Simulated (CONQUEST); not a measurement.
## Ba under changes of volume

One of the cells (67.563 Å³/atom); the others are scaled copies at fixed shape and fractional positions:

```
CELL_PARAMETERS angstrom
4.57168 0.00000 0.00000
0.00000 4.57168 0.00000
0.00000 0.00000 6.46533
ATOMIC_POSITIONS crystal
Ba 0.00000 0.00000 0.00000
Ba 0.50000 0.50000 0.50000
```

This isn't the form of Ba at room conditions, which is bcc.

| Quantity | Value |
| --- | --- |
| Program | CONQUEST 1.3 |
| Functional | PBE |
| Potentials or basis | PseudoDojo NC PBE, DZP, grid of 48 × 48 × 64 points |
| k mesh | 6 × 6 × 4 |
| Occupations | fermi-dirac, width 0.05 eV |
| Spin | no spin polarisation |

```tsv
volume (Å³/atom)	energy over the lowest point (meV/atom)	pressure (GPa)
63.510	1.07	0.2
64.861	0.00	0.0
66.212	0.65	-0.2
67.563	2.70	-0.3
68.915	6.07	-0.5
70.266	?	?
71.617	16.34	-0.7
```

**Question.** What does the run at 70.266 Å³/atom give?

**Answer.** Energy over the lowest point 10.71 meV/atom; pressure -0.6 GPa.

Worked out: A Birch-Murnaghan fit of order 3 (a polynomial in V^(-2/3)) to the other rows has its minimum at 65.02 Å³/atom with B0 = V·E''(V) = 9.2 GPa and B' = 4.0. It gives 10.67 meV/atom at 70.266 Å³/atom, against the run's 10.71, and -dE/dV = -0.6 GPa, against -0.6.

Energies are extrapolated to zero smearing.

Caveats: the basis of atomic orbitals isn't converged, which shifts pressures, moduli and gaps; the run breaks the cell's symmetry a little (some runs).

Time and hardware: 7 timed runs behind this (PBE equation of state) took 35 to 39 s of wall time each (median 37 s), on one thread of Intel Xeon Platinum 8375C (Ice Lake). Launch command: `Conquest`. The hosts were shared with other jobs, which can slow a run.
